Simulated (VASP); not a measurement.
# Al7Au8 (a cell with a defect) in VASP: a series of runs

Runs on Al7Au8 (a cell with a defect). Level: PBE. Tasks: single point.

Program: VASP 6.6.1. These are calculated values, not measurements. Logs are shortened: lines on timing, memory, paths and dates and some standing lists are left out, and cuts for length are marked.

## 1. Starting point

The cell holds a defect, 15 atoms: a = 6.337 Å, b = 6.592 Å, c = 6.263 Å, α = 90.00°, β = 93.14°, γ = 90.00°.

## 2. Single point, PBE

INCAR

```
  PREC = Accurate
  ENCUT = 520
  EDIFF = 1E-6
  ISMEAR = -1
  SIGMA = 0.05
  LREAL = Auto
  LASPH = True
  NELM = 80
  ALGO = Normal
  ISIF = 2
  LWAVE = False
  LCHARG = False
  GGA = PE
  NBANDS = 68
```

KPOINTS

```
regular mesh
0
Gamma
  2 2 2
```

POSCAR

```
Al7Au8
1.0
    6.3368230000      0.0000000000      0.0000000000
    0.0000000000      6.5916900000      0.0000000000
   -0.3430700000      0.0000000000      6.2537480000
Al Au
7 8
Direct
    0.3188222191      0.1258548263      0.9080944739
    0.6846833329      0.3856950190      0.0824120192
    0.8113567962      0.1258481512      0.5532906027
    0.1761107193      0.3805229008      0.4581818775
    0.6846789276      0.8660213086      0.0824180955
    0.8205016894      0.6258436000      0.5434896002
    0.1761177534      0.8711785597      0.4581777200
    0.4719796005      0.1258589224      0.3047167874
    0.5183460791      0.3910256702      0.7008026227
    0.0057607280      0.1258393523      0.1926683007
    1.0035149893      0.3770753782      0.8123207075
    0.4717216549      0.6258523990      0.3014680157
    0.5183494603      0.8606889887      0.7008067802
    0.0152022879      0.6258420830      0.1822986791
    1.0035094893      0.8746198623      0.8123123925
```

Potentials or basis: VASP PAW PBE potentials, release 64 (Al, Au).

Launch:

```sh
$ cat potpaw_PBE.64/Al/POTCAR potpaw_PBE.64/Au/POTCAR > POTCAR
$ mpirun -np 1 vasp_std > vasp.out
```

OUTCAR:

```text
PREC = Accurate
   ENCUT = 520
   EDIFF = 1E-6
   ISMEAR = -1
   LREAL = Auto
   LASPH = True
   NELM = 80
   ISIF = 2
   GGA = PE

 ion  position               nearest neighbor table
   1  0.319  0.126  0.908-  13 2.55   9 2.55   8 2.62  11 2.64  15 2.64  10 2.74   5 3.04   2 3.04
                             4 3.36   7 3.36
   2  0.685  0.386  0.082-  12 2.53   9 2.56   8 2.63  14 2.67  11 2.71  10 2.72   1 3.04   5 3.17
                             6 3.36
   3  0.811  0.126  0.553-  15 2.58  11 2.58   8 2.58  10 2.63  13 2.75   9 2.75   4 2.94   7 2.94
                             6 3.30   6 3.30
   4  0.176  0.381  0.458-  11 2.53  14 2.54  10 2.56   9 2.58  12 2.70   8 2.73   6 2.85   3 2.94
                             7 3.23   7 3.36   1 3.36
   5  0.685  0.866  0.082-  12 2.53  13 2.56   8 2.63  14 2.67  15 2.71  10 2.72   1 3.04   2 3.17
                             6 3.36
   6  0.821  0.626  0.543-  15 2.58  11 2.58  12 2.61  14 2.64   9 2.69  13 2.69   4 2.85   7 2.85
                             3 3.30   3 3.30   2 3.36   5 3.36
   7  0.176  0.871  0.458-  15 2.53  14 2.54  10 2.56  13 2.58  12 2.70   8 2.73   6 2.85   3 2.94
                             4 3.23   4 3.36   1 3.36
   8  0.472  0.126  0.305-   3 2.58   1 2.62   5 2.63   2 2.63   4 2.73   7 2.73  10 3.00   9 3.04
                            13 3.04  12 3.30  12 3.30  10 3.49
   9  0.518  0.391  0.701-   1 2.55   2 2.56   4 2.58   6 2.69   3 2.75  12 2.94   8 3.04  13 3.10
                            11 3.12  11 3.37  13 3.50
  10  0.006  0.126  0.193-   7 2.56   4 2.56   3 2.63   5 2.72   2 2.72   1 2.74  15 2.90  11 2.90
                             8 3.00  14 3.30  14 3.30   8 3.49
  11  0.004  0.377  0.812-   4 2.53   3 2.58   6 2.58   1 2.64   2 2.71  14 2.84  10 2.90   9 3.12
                            15 3.28  15 3.31   9 3.37
  12  0.472  0.626  0.301-   2 2.53   5 2.53   6 2.61   7 2.70   4 2.70   9 2.94  13 2.94  14 2.95
                             8 3.30   8 3.30  14 3.56
  13  0.518  0.861  0.701-   1 2.55   5 2.56   7 2.58   6 2.69   3 2.75  12 2.94   8 3.04   9 3.10
                            15 3.12  15 3.37   9 3.50
  14  0.015  0.626  0.182-   4 2.54   7 2.54   6 2.64   2 2.67   5 2.67  11 2.84  15 2.84  12 2.95
                            10 3.30  10 3.30  12 3.56
  15  0.004  0.875  0.812-   7 2.53   3 2.58   6 2.58   1 2.64   5 2.71  14 2.84  10 2.90  13 3.12
                            11 3.28  11 3.31  13 3.37

  LATTYP: Found a simple monoclinic cell.
 ALAT       =     6.2631510498
 B/A-ratio  =     1.0524558561
 C/A-ratio  =     1.0117627612
 COS(beta)  =    -0.0547759422

  Lattice vectors:

 A1 = (  -0.3430700000,   0.0000000000,   6.2537480000)
 A2 = (   0.0000000000,  -6.5916900000,   0.0000000000)
 A3 = (   6.3368230000,   0.0000000000,   0.0000000000)

Analysis of symmetry for initial positions (statically):
=====================================================================
 Subroutine PRICEL returns:
 Original cell was already a primitive cell.
[... 156 lines left out ...]
   GGA     = PE    functional components
   LHFCALC =     F    Hartree Fock is set to
   AEXX    =    0.0000 exact exchange contribution
   IVDW    =     0    specifies the selected vdW correction
   LEPSILON=     F    determine dielectric tensor
   LRPA    =     F    only Hartree local field effects (RPA)
 non-spin polarized calculation
  energy-cutoff  :      520.00
  volume of cell :      261.22
 maximum number of plane-waves:      7054
 NGX is ok and might be reduce to    48
   NGX = 23   NGY = 25   NGZ = 23

 number of electron     108.9999992 magnetization

 Free energy of the ion-electron system (eV)
  ---------------------------------------------------
  ext. energy  EPLUGINS =         0.00000000
  ---------------------------------------------------
  free energy    TOTEN  =       -56.84201553 eV

  energy without entropy =      -56.80728259  energy(sigma->0) =      -56.82464906

 E-fermi :   8.6049     XC(G=0): -11.2621

 val. band max:        8.6013151024   @ k =   0.5000   0.0000   0.5000
 cond. band min:       8.7186163981   @ k =   0.0000   0.5000   0.5000
 fundamental gap:      0.1173012958
 Fermi energy:         8.6049183916

 k-point     1 :       0.0000    0.0000    0.0000
  band No.  band energies     occupation
      1      -2.1333      2.00000
      2       0.5292      2.00000
      3       0.6034      2.00000
      4       0.9154      2.00000
      5       0.9273      2.00000
      6       1.1517      2.00000
[... 541 lines left out ...]
     65      11.3395      0.00000
     66      11.5176      0.00000
 [bands above 66 left out]

------------------------ aborting loop because EDIFF is reached ----------------------------------------

  FORCE on cell =-STRESS in cart. coord.  units (eV):
  Direction    XX          YY          ZZ          XY          YZ          ZX
  --------------------------------------------------------------------------------------
  -------------------------------------------------------------------------------------
  Total        5.8757890     10.0782100      9.3316356     -0.0027748     -0.0021124     -0.7636682
  in kB       36.0386114     61.8137738     57.2347286     -0.0170192     -0.0129562     -4.6838889
  external PRESSURE =      51.6957046 kB  Pullay stress =       0.0000000 kB

 VOLUME and BASIS-vectors are now :
 -----------------------------------------------------------------------------
  energy-cutoff  :      520.00
  volume of cell :      261.22
      direct lattice vectors                 reciprocal lattice vectors
     6.336823000  0.000000000  0.000000000     0.157807785  0.000000000  0.008657067
     0.000000000  6.591690000  0.000000000     0.000000000  0.151706163  0.000000000
    -0.343070000  0.000000000  6.253748000     0.000000000  0.000000000  0.159904109

 POSITION                                       TOTAL-FORCE (eV/Angst)
 -----------------------------------------------------------------------------------
      1.70878      0.82960      5.67899        -0.002809     -0.001349      0.004570
      4.31044      2.54238      0.51538         0.000128      0.002711      0.002358
      4.95161      0.82955      3.46014        -0.003310     -0.000563     -0.001406
      0.95879      2.50829      2.86535         0.000210      0.000282     -0.006574
      4.31041      5.70854      0.51542         0.000847     -0.002153      0.002243
      5.01292      4.12537      3.39885        -0.001616     -0.000408      0.003197
      0.95884      5.74254      2.86533         0.003232      0.001994     -0.003294
      2.88631      0.82962      1.90562         0.001724     -0.001215     -0.005511
      3.04424      2.57752      4.38264         0.006043     -0.000854      0.004414
     -0.02959      0.82949      1.20490        -0.008557     -0.000523      0.002491
     -0.25641      2.48556      5.08005        -0.001281     -0.000907     -0.004206
      2.88579      4.12542      1.88531         0.006390     -0.001297      0.001311
      3.04426      5.67339      4.38267         0.005446      0.002390      0.003126
      0.03379      4.12536      1.14005        -0.003808     -0.000115      0.002671
     -0.25644      5.76522      5.08000        -0.002638      0.002007     -0.005390
 -----------------------------------------------------------------------------------
    total drift:                               -0.002972     -0.004947      0.006599

  FREE ENERGIE OF THE ION-ELECTRON SYSTEM (eV)
  ---------------------------------------------------
  free  energy   TOTEN  =       -56.8420155279 eV

  energy  without entropy=      -56.8072825904  energy(sigma->0) =      -56.82464906
```

OSZICAR:

```text
N       E                     dE             d eps       ncg     rms          rms(c)
DAV:   1     0.581332038163E+03    0.58133E+03   -0.50472E+04  1088   0.146E+03
DAV:   2    -0.362404710176E+02   -0.61757E+03   -0.58422E+03  1188   0.290E+02
DAV:   3    -0.636249179761E+02   -0.27384E+02   -0.26714E+02  1228   0.535E+01
DAV:   4    -0.641044461813E+02   -0.47953E+00   -0.47739E+00  1272   0.748E+00
DAV:   5    -0.641125807722E+02   -0.81346E-02   -0.81306E-02  1228   0.105E+00    0.228E+01
DAV:   6    -0.571785822661E+02    0.69340E+01   -0.34668E+01  1168   0.271E+01    0.126E+01
DAV:   7    -0.569672437591E+02    0.21134E+00   -0.12593E+00  1172   0.487E+00    0.676E+00
DAV:   8    -0.568456618748E+02    0.12158E+00   -0.12177E-01  1224   0.115E+00    0.109E+00
DAV:   9    -0.568420702116E+02    0.35917E-02   -0.16095E-02  1224   0.644E-01    0.336E-01
DAV:  10    -0.568420606380E+02    0.95736E-05   -0.10733E-03  1212   0.152E-01    0.113E-01
DAV:  11    -0.568420193188E+02    0.41319E-04   -0.11840E-04  1244   0.500E-02    0.268E-02
DAV:  12    -0.568420161649E+02    0.31539E-05   -0.66100E-06  1196   0.105E-02    0.988E-03
DAV:  13    -0.568420155279E+02    0.63695E-06   -0.15935E-06   716   0.694E-03
   1 F= -.56842016E+02 E0= -.56824649E+02  d E =-.347329E-01
```

stdout:

```text
POSCAR found type information on POSCAR AlAu
 POSCAR found :  2 types and      15 ions
 scaLAPACK will be used
 LDA part: xc-table for (Slater+PW92), standard interpolation
 POSCAR, INCAR and KPOINTS ok, starting setup
 FFT: planning ... GRIDC
 FFT: planning ... GRID_SOFT
 FFT: planning ... GRID
 WAVECAR not read
 entering main loop
```

It took 1.9 min on 1 thread of AMD EPYC 9R45 (Zen 5), shared host; peak memory 0.34 GiB.

What came out:

| Quantity | Value |
| --- | --- |
| Free energy | -56.8420 eV |
| Pressure | 5.2 GPa |
| Largest force | 0.009 eV/Å |
| Band gap on the k mesh | none (metal or under the smearing width) |

Forces on the atoms (eV/Å):
```
Al  -0.003 -0.001  0.005
Al   0.000  0.003  0.002
Al  -0.003 -0.001 -0.001
Al   0.000  0.000 -0.007
Al   0.001 -0.002  0.002
Al  -0.002  0.000  0.003
Al   0.003  0.002 -0.003
Au   0.002 -0.001 -0.006
Au   0.006 -0.001  0.004
Au  -0.009 -0.001  0.002
Au  -0.001 -0.001 -0.004
Au   0.006 -0.001  0.001
Au   0.005  0.002  0.003
Au  -0.004  0.000  0.003
Au  -0.003  0.002 -0.005
```

Stress tensor (GPa, compression positive):
```
 3.60  0.00 -0.47
 0.00  6.18  0.00
-0.47  0.00  5.72
```

Levels at points of the mesh, in eV from the Fermi level:
| k point | band 52 | band 53 | band 54 | band 55 | band 56 | band 57 |
| --- | --- | --- | --- | --- | --- | --- |
| (0.00, 0.00, 0.00) | -1.62 | -1.32 | -1.16 | -1.08 | -0.63 | -0.36 |
| (0.50, 0.00, 0.00) | -1.22 | -0.87 | -0.52 | -0.11 | 0.42 | 1.30 |
| (0.00, 0.50, 0.00) | -0.79 | -0.78 | -0.66 | -0.36 | -0.25 | -0.18 |
| (0.50, 0.50, 0.00) | -1.52 | 0.31 | 0.38 | 0.59 | 0.79 | 1.10 |
| (0.00, 0.00, 0.50) | -1.59 | -1.26 | -1.25 | -0.40 | -0.38 | -0.03 |
| (0.50, 0.00, 0.50) | -2.25 | -0.87 | 0.00 | 0.32 | 1.34 | 1.82 |
| (0.00, 0.50, 0.50) | -1.98 | -0.42 | -0.27 | 0.11 | 0.31 | 1.61 |
| (0.50, 0.50, 0.50) | 0.48 | 0.75 | 0.87 | 1.25 | 1.48 | 1.50 |

Caveat: the k mesh is coarse (spacing up to 0.50 Å⁻¹), so the values aren't converged.

## 3. Single point, PBE

INCAR

```
SYSTEM = Al7Au8
PREC = Accurate
ENCUT = 520
EDIFF = 1E-6
ISMEAR = -1
SIGMA = 0.05
LREAL = Auto
LASPH = .True.
NELM = 60
ALGO = Normal
ISIF = 2
LWAVE = .False.
LCHARG = .False.
GGA = PE
NBANDS = 68
```

KPOINTS

```
Automatic mesh
0
Gamma
  2 2 2
  0 0 0
```

POSCAR

```
Al7Au8
1.0
    6.3368230000      0.0000000000      0.0000000000
    0.0000000000      6.5916900000      0.0000000000
   -0.3430700000      0.0000000000      6.2537480000
Al Au
7 8
Direct
    0.3095232393      0.1196602085      0.9098375886
    0.7016557740      0.3808293473      0.0829931107
    0.8205927242      0.1476272398      0.5550495479
    0.1725856584      0.3650029052      0.4424134135
    0.6746640420      0.8638329472      0.0882665883
    0.8057377808      0.6243583967      0.5406351519
    0.1999875324      0.7962967008      0.5248100819
    0.4735634219      0.1247291666      0.3026513061
    0.5110238313      0.3959445908      0.7054553525
    0.0074652086      0.1001958527      0.2027099589
    1.0191956355      0.3988235187      0.8190525106
    0.4673990941      0.6154632575      0.2892043299
    0.5416728181      0.8847055914      0.6978277666
    0.0156905482      0.6432791894      0.1930603855
    0.9828520327      0.8836055700      0.8183850708
```

Potentials or basis: VASP PAW PBE potentials, release 64 (Al, Au).

Launch:

```sh
$ cat potpaw_PBE.64/Al/POTCAR potpaw_PBE.64/Au/POTCAR > POTCAR
$ mpirun -np 1 vasp_std > vasp.out
```

Run time: 1.9 min. Hardware: 1 thread of AMD EPYC 9R45 (Zen 5), shared host; peak memory 0.34 GiB.

Results (log left out):

- Free energy: -56.3717 eV
- Pressure: 6.0 GPa
- Largest force: 0.752 eV/Å
- Band gap on the k mesh: none (metal or under the smearing width)

Forces in eV/Å, atoms in the order of the input:
```
Al   0.028 -0.016 -0.006
Al   0.009 -0.078 -0.003
Al  -0.031 -0.020  0.059
Al  -0.031  0.070  0.099
Al   0.015  0.016  0.050
Al   0.031 -0.107  0.051
Al  -0.118  0.556 -0.494
Au  -0.025 -0.008  0.047
Au  -0.023  0.005  0.019
Au   0.062 -0.035  0.088
Au   0.035 -0.042  0.054
Au   0.042 -0.070  0.012
Au   0.004 -0.132  0.045
Au  -0.028 -0.082 -0.056
Au   0.030 -0.056  0.033
```

Stress tensor (GPa, compression positive):
```
 6.32  0.34 -1.52
 0.34  5.99  0.94
-1.52  0.94  5.72
```

Levels at points of the mesh, in eV from the Fermi level:
| k point | band 50 | band 51 | band 52 | band 53 | band 54 | band 55 | band 56 | band 57 | band 58 | band 59 |
| --- | --- | --- | --- | --- | --- | --- | --- | --- | --- | --- |
| (0.00, 0.00, 0.00) | -1.89 | -1.72 | -1.55 | -1.33 | -1.21 | -0.96 | -0.90 | -0.48 | -0.08 | 1.90 |
| (0.50, 0.00, 0.00) | -2.76 | -1.53 | -1.30 | -0.76 | -0.52 | -0.12 | 0.23 | 1.09 | 1.17 | 1.44 |
| (0.00, 0.50, 0.00) | -2.24 | -1.08 | -0.97 | -0.76 | -0.64 | -0.51 | -0.25 | -0.13 | 0.18 | 2.01 |
| (0.50, 0.50, 0.00) | -1.90 | -1.82 | -1.63 | 0.24 | 0.40 | 0.56 | 0.84 | 1.02 | 1.11 | 1.35 |
| (0.00, 0.00, 0.50) | -2.67 | -1.64 | -1.51 | -1.41 | -1.17 | -0.47 | -0.36 | -0.01 | 0.39 | 2.42 |
| (0.50, 0.00, 0.50) | -2.68 | -2.34 | -2.27 | -0.82 | -0.16 | 0.49 | 1.37 | 1.56 | 2.16 | 2.63 |
| (0.00, 0.50, 0.50) | -2.31 | -2.25 | -2.13 | -0.55 | -0.23 | 0.08 | 0.29 | 1.59 | 1.66 | 1.87 |
| (0.50, 0.50, 0.50) | -0.03 | 0.36 | 0.43 | 0.66 | 0.93 | 1.09 | 1.37 | 1.48 | 1.65 | 1.81 |

Caveat: the k mesh is coarse (spacing up to 0.50 Å⁻¹), so the values aren't converged.

## 4. Single point, PBE

INCAR

```
ALGO = Normal
EDIFF = 1E-6
ENCUT = 520
GGA = PE
ISIF = 2
ISMEAR = -1
LASPH = T
LCHARG = F
LREAL = Auto
LWAVE = F
NBANDS = 68
NELM = 100
PREC = Accurate
SIGMA = 0.05
```

KPOINTS

```
k-points
0
Gamma
  2 2 2
```

POSCAR

```
Al7Au8
1.0
    6.3368230000      0.0000000000      0.0000000000
    0.0000000000      6.5916900000      0.0000000000
   -0.3430700000      0.0000000000      6.2537480000
Al Au
7 8
Direct
    0.3066327564      0.1188258246      0.9158845224
    0.7006839544      0.3896008459      0.0887579736
    0.8260740836      0.1473603886      0.5502936799
    0.1787051583      0.3517390836      0.4318592626
    0.6730929736      0.8572015674      0.0853296295
    0.8017682056      0.6365731702      0.5386720092
    0.2249066888      0.7100432514      0.6066047113
    0.4786494060      0.1233871739      0.2994449089
    0.5172697984      0.3917511291      0.7069640478
   -0.0022087241      0.1029347557      0.1961865109
    1.0137682002      0.4018691716      0.8162055778
    0.4631144871      0.6238020902      0.2934256385
    0.5434254326      0.9026090426      0.6964752977
    0.0216700165      0.6538251951      0.2065148772
    0.9790103601      0.8894197088      0.8186270058
```

Launch:

```sh
$ cat potpaw_PBE.64/Al/POTCAR potpaw_PBE.64/Au/POTCAR > POTCAR
$ mpirun -np 1 vasp_std > vasp.out
```

It took 2.1 min on 1 thread of AMD EPYC 9R45 (Zen 5), shared host; peak memory 0.34 GiB.

Results (log left out):

```yaml
Free_energy: -56.0930 eV
Pressure: 7.1 GPa
Largest_force: 0.023 eV/Å
Band_gap_on_the_k_mesh: none (metal or under the smearing width)
```

Forces on the atoms (eV/Å):
```
Al  -0.005 -0.010  0.001
Al  -0.012 -0.001 -0.005
Al   0.012 -0.002  0.002
Al   0.015 -0.002  0.002
Al  -0.012 -0.003 -0.010
Al   0.002  0.009  0.011
Al  -0.006 -0.008 -0.009
Au   0.014 -0.002 -0.013
Au   0.013 -0.001 -0.005
Au  -0.018  0.007  0.012
Au  -0.017  0.000  0.000
Au   0.010  0.004  0.003
Au   0.007  0.013 -0.005
Au   0.010  0.008  0.018
Au  -0.011 -0.013 -0.002
```

Stress tensor (GPa, compression positive):
```
 8.49  0.55 -2.08
 0.55  6.97  1.20
-2.08  1.20  5.78
```

Levels at points of the mesh, in eV from the Fermi level:
```
           k point  band 52  band 53  band 54  band 55  band 56  band 57
(0.00, 0.00, 0.00)    -1.65    -1.44    -1.22    -1.03    -0.94    -0.46
(0.50, 0.00, 0.00)    -1.33    -0.77    -0.69    -0.07     0.01     1.09
(0.00, 0.50, 0.00)    -1.03    -0.78    -0.66    -0.51    -0.34    -0.12
(0.50, 0.50, 0.00)    -1.61     0.16     0.44     0.56     0.75     1.00
(0.00, 0.00, 0.50)    -1.57    -1.48    -1.05    -0.53    -0.38     0.10
(0.50, 0.00, 0.50)    -2.34    -0.60    -0.28     0.53     1.27     1.48
(0.00, 0.50, 0.50)    -2.11    -0.66    -0.09     0.06     0.32     1.56
(0.50, 0.50, 0.50)     0.44     0.67     0.83     1.05     1.16     1.49
```

Caveat: the k mesh is coarse (spacing up to 0.50 Å⁻¹), so the values aren't converged. Spin-orbit coupling is left out, which matters for the levels of Au.

[end of part 1 of 2]
